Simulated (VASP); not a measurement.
# VO2 (P-1) in VASP: band structure with PBE

Aim: the band structure of VO2 with PBE.

All numbers are computed with VASP 6.6.1; they aren't measurements. Logs are shortened: lines on timing, memory, paths and dates and some standing lists are left out, and cuts for length are marked.

## 1. Starting point

The typed cell holds 12 atoms: a = 2.933 Å, b = 7.360 Å, c = 7.415 Å, α = 88.48°, β = 80.02°, γ = 81.12°.

The cell comes from a database or a generator and needn't be the stable form of this composition.

## 2. Band structure, PBE, collinear spin, ferromagnetic start

Input file POSCAR:

```
VO2
1.0
    2.9329758316      0.0000000000      0.0000000000
    1.1360450753      7.2714389683      0.0000000000
    1.2852847773     -0.0014234636      7.3028941829
V O
4 8
Direct
    0.3329010000      0.8188680000      0.4814250000
    0.8263880000      0.5185210000      0.8194710000
    0.1736120000      0.4814790000      0.1805290000
    0.6670990000      0.1811320000      0.5185750000
    0.2148120000      0.6341700000      0.9461700000
    0.8240000000      0.9461110000      0.3663330000
    0.7851880000      0.3658300000      0.0538300000
    0.1760000000      0.0538890000      0.6336670000
    0.1300160000      0.2962240000      0.3805010000
    0.5186040000      0.6210170000      0.2937060000
    0.4813960000      0.3789830000      0.7062940000
    0.8699840000      0.7037760000      0.6194990000
```

Input file INCAR.step1:

```
SYSTEM = VO2
  PREC = Accurate
  ENCUT = 500
  EDIFF = 1E-7
  ISMEAR = -1
  SIGMA = 0.05
  LREAL = .FALSE.
  LASPH = .TRUE.
  NELM = 100
  ALGO = Fast
  ISIF = 2
  LWAVE = .FALSE.
  LCHARG = .TRUE.
  ISPIN = 2
  MAGMOM = 2 2 2 2 0 0 0 0 0 0 0 0
  LORBIT = 11
  LMAXMIX = 4
  GGA = PE
  NBANDS = 50
```

Input file KPOINTS.step1:

```
Automatic mesh
0
G
  9 4 4
  0 0 0
```

Input file INCAR.step2:

```
SYSTEM = VO2
  PREC = Accurate
  ENCUT = 500
  EDIFF = 1E-7
  ISMEAR = 0
  SIGMA = 0.05
  LREAL = .FALSE.
  LASPH = .TRUE.
  NELM = 100
  ALGO = Fast
  ISIF = 2
  LWAVE = .FALSE.
  LCHARG = .FALSE.
  ISPIN = 2
  MAGMOM = 2 2 2 2 0 0 0 0 0 0 0 0
  LORBIT = 11
  LMAXMIX = 4
  GGA = PE
  NBANDS = 50
  ICHARG = 11
```

Input file KPOINTS.step2:

```
path XGY,LGZ,NGM,RG
20
line-mode
reciprocal
 0.0000000000 -0.5000000000  0.0000000000  X
 0.0000000000  0.0000000000  0.0000000000  G

 0.0000000000  0.0000000000  0.0000000000  G
 0.0000000000  0.0000000000  0.5000000000  Y

 0.0000000000 -0.5000000000  0.5000000000  L
 0.0000000000  0.0000000000  0.0000000000  G

 0.0000000000  0.0000000000  0.0000000000  G
-0.5000000000  0.0000000000 -0.5000000000  Z

-0.5000000000 -0.5000000000 -0.5000000000  N
 0.0000000000  0.0000000000  0.0000000000  G

 0.0000000000  0.0000000000  0.0000000000  G
-0.5000000000  0.0000000000  0.0000000000  M

-0.5000000000 -0.5000000000  0.0000000000  R
 0.0000000000  0.0000000000  0.0000000000  G
```

Potentials or basis: VASP PAW PBE potentials, release 64 (V, O).

On the command line:

```bash
$ cat potpaw_PBE.64/V/POTCAR potpaw_PBE.64/O/POTCAR > POTCAR
$ cp INCAR.step1 INCAR
$ cp KPOINTS.step1 KPOINTS
$ mpirun -np 1 vasp_std > vasp.out
$ cp INCAR.step2 INCAR
$ cp KPOINTS.step2 KPOINTS
$ mpirun -np 1 vasp_std > vasp.out
```

OUTCAR:

```text
SYSTEM = VO2
   PREC = Accurate
   ENCUT = 500
   EDIFF = 1E-7
   ISMEAR = 0
   LREAL = .FALSE.
   LASPH = .TRUE.
   NELM = 100
   ISIF = 2
   ISPIN = 2
   LORBIT = 11
   GGA = PE
   ICHARG = 11

 ion  position               nearest neighbor table
   1  0.333  0.819  0.481-  12 1.85   6 1.90   6 1.95  10 1.99   8 2.04  12 2.09   4 3.01   4 3.04

   2  0.826  0.519  0.819-  11 1.86   5 1.90   5 1.95  12 1.99   7 2.04  11 2.08   3 3.02   3 3.04

   3  0.174  0.481  0.181-  10 1.86   7 1.90   7 1.95   9 1.99   5 2.04  10 2.08   2 3.02   2 3.04

   4  0.667  0.181  0.519-   9 1.85   8 1.90   8 1.95  11 1.99   6 2.04   9 2.09   1 3.01   1 3.04

   5  0.215  0.634  0.946-   2 1.90   2 1.95   3 2.04
   6  0.824  0.946  0.366-   1 1.90   1 1.95   4 2.04
   7  0.785  0.366  0.054-   3 1.90   3 1.95   2 2.04
   8  0.176  0.054  0.634-   4 1.90   4 1.95   1 2.04
   9  0.130  0.296  0.381-   4 1.85   3 1.99   4 2.09
  10  0.519  0.621  0.294-   3 1.86   1 1.99   3 2.08
  11  0.481  0.379  0.706-   2 1.86   4 1.99   2 2.08
  12  0.870  0.704  0.619-   1 1.85   2 1.99   1 2.09

  LATTYP: Found a triclinic cell.
 ALAT       =     7.4901792243
 B/A-ratio  =     1.3761644878
 C/A-ratio  =     0.3915761885
 COS(alpha) =     0.0144784415
 COS(beta)  =     0.2399049078
 COS(gamma) =     0.6884425336

  Lattice vectors:

 A1 = (  -1.7969307563,   7.2714389683,   0.0000000000)
 A2 = (  -0.1492397020,   7.2728624319,  -7.3028941829)
 A3 = (  -2.9329758316,   0.0000000000,   0.0000000000)

Analysis of symmetry for initial positions (statically):
=====================================================================
 Subroutine PRICEL returns:
 Original cell was already a primitive cell.

 Routine SETGRP: Setting up the symmetry group for a
 triclinic supercell.

 Subroutine GETGRP returns: Found  2 space group operations
 (whereof  2 operations were pure point group operations)
 out of a pool of  2 trial point group operations.

The static configuration has the point symmetry S_2 .

Analysis of symmetry for dynamics (positions and initial velocities):
=====================================================================
 Subroutine PRICEL returns:
 Original cell was already a primitive cell.

 Routine SETGRP: Setting up the symmetry group for a
 triclinic supercell.

 Subroutine GETGRP returns: Found  2 space group operations
 (whereof  2 operations were pure point group operations)
 out of a pool of  2 trial point group operations.

The dynamic configuration has the point symmetry S_2 .

Analysis of structural, dynamic, and magnetic symmetry:
=====================================================================
 Subroutine PRICEL returns:
 Original cell was already a primitive cell.

 Routine SETGRP: Setting up the symmetry group for a
 triclinic supercell.

 Subroutine GETGRP returns: Found  2 space group operations
 (whereof  2 operations were pure point group operations)
 out of a pool of  2 trial point group operations.

The overall configuration has the point symmetry S_2 .

 Subroutine INISYM returns: Found  2 space group operations
 (whereof  2 operations are pure point group operations),
 and found     1 'primitive' translations

----------------------------------------------------------------------------------------

                                     Primitive cell

  volume of cell :     155.7485

  direct lattice vectors                    reciprocal lattice vectors
     2.932975832  0.000000000  0.000000000     0.340950644 -0.053268040 -0.060016548
     1.136045075  7.271438968  0.000000000     0.000000000  0.137524361  0.000026806
     1.285284777 -0.001423464  7.302894183     0.000000000  0.000000000  0.136932013

  length of vectors
     2.932975832  7.359648299  7.415134687     0.350266773  0.137524364  0.136932013

  position of ions in fractional coordinates (direct lattice)
     0.332901000  0.818868000  0.481425000
     0.826388000  0.518521000  0.819471000
     0.173612000  0.481479000  0.180529000
     0.667099000  0.181132000  0.518575000
     0.214812000  0.634170000  0.946170000
[... 83 lines left out ...]
   ENCUT  =  500.0 eV  36.75 Ry    6.06 a.u.   5.35 13.42 13.52*2*pi/ulx,y,z
   NELM   =    100;   NELMIN=  2; NELMDL=  0     # of ELM steps
   EDIFF  = 0.1E-06   stopping-criterion for ELM
   LREAL  =      F    real-space projection
   EDIFFG = 0.1E-05   stopping-criterion for IOM
   NSW    =      0    number of steps for IOM
   IBRION =     -1    ionic relax: 0-MD 1-quasi-New 2-CG
   NFREE  =      0    steps in history (QN), initial steepest desc. (CG)
   ISIF   =      2    stress and relaxation
   ISYM   =      2    0-nonsym 1-usesym 2-fastsym
   POTIM  = 0.5000    time-step for ionic-motion
   TEBEG  =    0.0;   TEEND  =   0.0 temperature during run
   PSTRESS=    0.0 pullay stress
   NELECT =      68.0000    total number of electrons
   NUPDOWN=      -1.0000    fix difference up-down
   EMIN   =  10.00;   EMAX   =-10.00  energy-range for DOS
   EFERMI =   0.00;   METHOD = LEGACY
   ISMEAR =     0;   SIGMA  =   0.05  broadening in eV -4-tet -1-fermi 0-gaus
   EFERMI_NEDOS =   21; number of points for ismear=-14 and -15
   IALGO  =     68    algorithm
   IMIX   =      4    mixing-type and parameters
     AMIX     =   0.40;   BMIX     =  1.00
     AMIX_MAG =   1.60;   BMIX_MAG =  1.00
  volume/ion in A,a.u.               =      12.98        87.59
  Fermi-wavevector in a.u.,A,eV,Ry     =   1.241947  2.346940 20.986078  1.542433
  Thomas-Fermi vector in A             =   2.376323
   LORBIT       =     11    0 simple, 1 ext, 2 COOP (PROOUT), +10 PAW based schemes
   GGA     = PE    functional components
   LHFCALC =     F    Hartree Fock is set to
   AEXX    =    0.0000 exact exchange contribution
   IVDW    =     0    specifies the selected vdW correction
   LEPSILON=     F    determine dielectric tensor
   LRPA    =     F    only Hartree local field effects (RPA)
 spin polarized calculation
 RMM-DIIS sequential band-by-band and
 Gauss-broadening in eV      SIGMA  =   0.05
  energy-cutoff  :      500.00
  volume of cell :      155.75
 maximum number of plane-waves:      3983
 NGX is ok and might be reduce to    24

 number of electron      67.9999990 magnetization       3.9999961

 Free energy of the ion-electron system (eV)
  ---------------------------------------------------
  ext. energy  EPLUGINS =         0.00000000
  ---------------------------------------------------
  free energy    TOTEN  =      -100.77059376 eV

  energy without entropy =     -100.76049731  energy(sigma->0) =     -100.76554554

 E-fermi :   1.8436     XC(G=0):  -9.6187

 val. band max:        1.8428763357   @ k =   0.0000  -0.1316   0.1316
 cond. band min:       1.8437286571   @ k =  -0.0789   0.0000   0.0000
 fundamental gap:      0.0008523214
 Fermi energy:         1.8436140596

 spin component 1

 k-point     1 :       0.0000   -0.5000    0.0000
  band No.  band energies     occupation
      1     -17.4215      1.00000
      2     -17.3105      1.00000
      3     -16.6760      1.00000
      4     -16.6036      1.00000
      5     -16.0751      1.00000
      6     -16.0614      1.00000
[... 1165 lines left out ...]
     45       4.3837      0.00000
     46       4.6601      0.00000

 [... further k-points ...]

 spin component 2

 k-point     1 :       0.0000   -0.5000    0.0000
  band No.  band energies     occupation
      1     -17.4851      1.00000
      2     -17.3667      1.00000
      3     -16.7765      1.00000
      4     -16.6918      1.00000
      5     -16.1881      1.00000
      6     -16.1701      1.00000
[... 1165 lines left out ...]
     45       4.8493      0.00000
     46       5.1409      0.00000

 [... further k-points ...]

 [bands above 46 left out]

------------------------ aborting loop because EDIFF is reached ----------------------------------------

  FORCE on cell =-STRESS in cart. coord.  units (eV):
  Direction    XX          YY          ZZ          XY          YZ          ZX
  --------------------------------------------------------------------------------------
  -------------------------------------------------------------------------------------
  Total       -0.0511322     -5.8260080     -4.7975977      4.1136177      0.1149995      0.9521585
  in kB       -0.5259944    -59.9318661    -49.3526590     42.3165887      1.1829944      9.7948089
  external PRESSURE =     -36.6035065 kB  Pullay stress =       0.0000000 kB

 VOLUME and BASIS-vectors are now :
 -----------------------------------------------------------------------------
  energy-cutoff  :      500.00
  volume of cell :      155.75
      direct lattice vectors                 reciprocal lattice vectors
     2.932975832  0.000000000  0.000000000     0.340950644 -0.053268040 -0.060016548
     1.136045075  7.271438968  0.000000000     0.000000000  0.137524361  0.000026806
     1.285284777 -0.001423464  7.302894183     0.000000000  0.000000000  0.136932013

 POSITION                                       TOTAL-FORCE (eV/Angst)
 -----------------------------------------------------------------------------------
      2.52543      5.95366      3.51580        -0.410222      0.614032     -0.668015
      4.06609      3.76923      5.98451        -0.472160      0.756542      0.530999
      1.28821      3.50079      1.31838         0.472160     -0.756542     -0.530999
      2.82888      1.31635      3.78710         0.410222     -0.614032      0.668015
      2.56658      4.60998      6.90978         0.570364     -1.556636     -1.187658
      3.96244      6.87907      2.67529         0.667223     -1.196869      1.471230
      2.78772      2.66003      0.39311        -0.570364      1.556636      1.187658
      1.39187      0.39095      4.62760        -0.667223      1.196869     -1.471230
      1.20691      2.15343      2.77876         0.020608     -0.284564      0.400520
      2.60405      4.51527      2.14490         0.163624     -0.417074     -0.289476
      2.75025      2.75475      5.15799        -0.163624      0.417074      0.289476
      4.14740      5.11658      4.52414        -0.020608      0.284564     -0.400520
 -----------------------------------------------------------------------------------
    total drift:                                0.000000      0.000000     -0.000000

  FREE ENERGIE OF THE ION-ELECTRON SYSTEM (eV)
  ---------------------------------------------------
  free  energy   TOTEN  =      -100.7705937571 eV

  energy  without entropy=     -100.7604973129  energy(sigma->0) =     -100.76554554

 total charge

# of ion       s       p       d       tot
------------------------------------------
    1        0.497   0.872   3.540   4.909
    2        0.495   0.874   3.509   4.877
    3        0.495   0.874   3.509   4.877
    4        0.497   0.872   3.540   4.909
    5        1.574   3.407   0.000   4.981
    6        1.574   3.414   0.000   4.988
    7        1.574   3.407   0.000   4.981
    8        1.574   3.414   0.000   4.988
    9        1.568   3.463   0.000   5.030
   10        1.568   3.467   0.000   5.035
   11        1.568   3.467   0.000   5.035
   12        1.568   3.463   0.000   5.030
--------------------------------------------------
tot         14.551  30.993  14.098  59.642

 magnetization (x)

# of ion       s       p       d       tot
------------------------------------------
    1        0.011   0.010   1.105   1.126
    2        0.009   0.011   1.074   1.094
    3        0.009   0.011   1.074   1.094
    4        0.011   0.010   1.105   1.126
    5       -0.001  -0.050   0.000  -0.051
    6       -0.001  -0.043   0.000  -0.044
    7       -0.001  -0.050   0.000  -0.051
    8       -0.001  -0.043   0.000  -0.044
    9       -0.002  -0.088   0.000  -0.090
   10       -0.003  -0.082   0.000  -0.084
   11       -0.003  -0.082   0.000  -0.084
   12       -0.002  -0.088   0.000  -0.090
--------------------------------------------------
tot          0.026  -0.482   4.358   3.902
```

Wall time 50 min (1 thread of AMD EPYC 9R45 (Zen 5), shared host); peak memory 1.2 GiB.

What came out:

```yaml
Band_gap_along_the_path: none (metal or under the smearing width)
Net_moment: 4.00 μB per cell
```

Levels at the corners of the path, in eV from the Fermi level:
Spin up:
```
point  band 34  band 35  band 36  band 37  band 38  band 39  band 40  band 41
    X    -0.35    -0.31    -0.23     0.00     0.03     0.12     0.19     0.40
    Γ    -0.25    -0.21    -0.20    -0.07     0.06     0.07     0.13     0.63
    Γ    -0.25    -0.21    -0.20    -0.07     0.06     0.07     0.13     0.63
    Y    -0.29    -0.24    -0.21    -0.06     0.03     0.14     0.21     0.32
    L    -0.17    -0.17    -0.15    -0.14     0.00     0.09     0.19     0.25
    Γ    -0.25    -0.21    -0.20    -0.07     0.06     0.07     0.13     0.63
    Γ    -0.25    -0.21    -0.20    -0.07     0.06     0.07     0.13     0.63
    Z    -0.43    -0.32    -0.21     0.26     0.36     0.37     0.40     0.65
    N    -0.44    -0.24    -0.20     0.32     0.34     0.36     0.36     0.73
    Γ    -0.25    -0.21    -0.20    -0.07     0.06     0.07     0.13     0.63
    Γ    -0.25    -0.21    -0.20    -0.07     0.06     0.07     0.13     0.63
    M    -0.37    -0.32    -0.20     0.33     0.35     0.38     0.40     0.57
    R    -0.39    -0.26    -0.19     0.29     0.33     0.39     0.39     0.69
    Γ    -0.25    -0.21    -0.20    -0.07     0.06     0.07     0.13     0.63
```
Spin down:
```csv
point,band 30,band 31,band 32,band 33,band 34,band 35
X,-2.43,-2.01,-1.95,0.60,0.65,0.85
Γ,-2.20,-2.07,-2.05,0.57,0.83,0.83
Γ,-2.20,-2.07,-2.05,0.57,0.83,0.83
Y,-2.45,-1.99,-1.95,0.62,0.65,0.82
L,-2.42,-2.20,-1.92,0.68,0.72,0.77
Γ,-2.20,-2.07,-2.05,0.57,0.83,0.83
Γ,-2.20,-2.07,-2.05,0.57,0.83,0.83
Z,-2.75,-2.55,-2.54,0.78,0.94,1.05
N,-2.74,-2.54,-2.48,0.84,0.94,1.04
Γ,-2.20,-2.07,-2.05,0.57,0.83,0.83
Γ,-2.20,-2.07,-2.05,0.57,0.83,0.83
M,-2.72,-2.61,-2.60,0.80,0.91,1.05
R,-2.69,-2.61,-2.53,0.87,0.88,0.99
Γ,-2.20,-2.07,-2.05,0.57,0.83,0.83
```

Caveat: the log is that of the step along the path at fixed density, whose energy, stress, charges and moments have no meaning; semilocal functionals often make such compounds metallic where correlation or magnetic order opens a gap, which also shifts bond lengths.
